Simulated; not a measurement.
Write the native input for the program that does the following.

* Task: band structure
* Functional: PBEsol
* Potentials or basis: all-electron LAPW, scalar-relativistic
* Cutoff: 295 eV (chosen from the basis error)
* Basis error allowed: 0.001 eV/atom
* k mesh: 8 × 8 × 8
* Occupations: fermi-dirac, width 0.05 eV
* Spin: no spin polarisation

BiO:

```
Bi O
1.0
     1.99990    1.15464    3.12233
    -1.99990    1.15464    3.12233
     0.00000   -2.30928    3.12233
Bi O
1 1
Direct
  0.00727 0.00727 0.00727
  0.26773 0.26773 0.26773
```

The cell comes from a database or a generator and needn't be the stable form of this composition.

One way to write it, as run:

input.yaml

```yaml
crystal:
  lattice:
    - [1.9998985427, 1.154641962, 3.1223286876]
    - [-1.9998985427, 1.154641962, 3.1223286876]
    - [0.0, -2.309283924, 3.1223286876]
  atoms:
    - { symbol: Bi, position: [0.007272, 0.007272, 0.007272] }
    - { symbol: O, position: [0.267728, 0.267728, 0.267728] }
kpoints:
  mp_grid: { grid: [8, 8, 8] }
  band_path:
    path:
      - [0.0, 0.0, 0.0]
      - [0.5, 0.0, 0.0]
      - [0.5, 0.2578354534, -0.2578354534]
    npoints: 6
scf:
  occupations: { method: fermi_dirac, width: 0.05 }
hamiltonian:
  xc: pbesol
  pseudopotentials: { kind: all_electron, lapw: { basis_error: 0.001 } }
output:
  forces: true
  stress: true
  eigenvalues: true
```

Potentials or basis: all-electron LAPW, scalar-relativistic.

Launch:

```bash
$ dft run input.yaml --threads 1 --pin off --max-ram 3072MiB --backend cpu --events-out ev --progress --plain --runs-dir out
```

Results of the run:

The pressure is -2.9 GPa, the largest force is 0.035 eV/Å and the band gap on the k mesh is none (metal or under the smearing width). The band gap along the path is 2.44 eV, direct.

Caveat: spin-orbit coupling is left out, which moves the levels of the heavy elements; an odd number of electrons without spin polarisation forces a metal; a magnetic or distorted state may lie lower.

Wall time 76 s on 1 thread of Intel(R) Xeon(R) Processor @ 2.50GHz (Skylake/Cascade Lake), on a shared host, peak memory 0.41 GiB.
